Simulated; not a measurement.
## Zone-centre modes in GeI₂

Method: DFT PBEsol, scalar-relativistic, plane waves, PAW. The runs took a 420 eV cutoff, a Γ-centred 6×6×4 mesh and Gaussian smearing (0.05 eV). No spin polarisation.

Reference structure (relaxed at this level; it needn't be the usual structure):

```
Ge I
1.0
     4.19895    0.00000    0.00000
    -2.09948    3.63640    0.00000
     0.00000    0.00000    6.88705
Ge I
1 2
Direct
  0.00000 0.00000 0.00000
  0.33333 0.66667 0.25104
  0.66667 0.33333 0.74896
```

The cell holds layers and no dispersion correction was added, so their binding is poorly described.

Harmonic modes by finite displacements of 0.02 Å, without the LO–TO term.

(1) At this geometry, is the structure stable against these modes?

(2) List the wavenumbers in cm⁻¹.

## Answers

(1) Yes: no mode is imaginary beyond 10 cm⁻¹, and only the three translations lie near zero.

(2) 0, 0, 0, 80, 80, 86, 86, 100, 176.

Cost: 1 run of about 0.55 core-minutes, on Arm Neoverse V2 (shared hosts).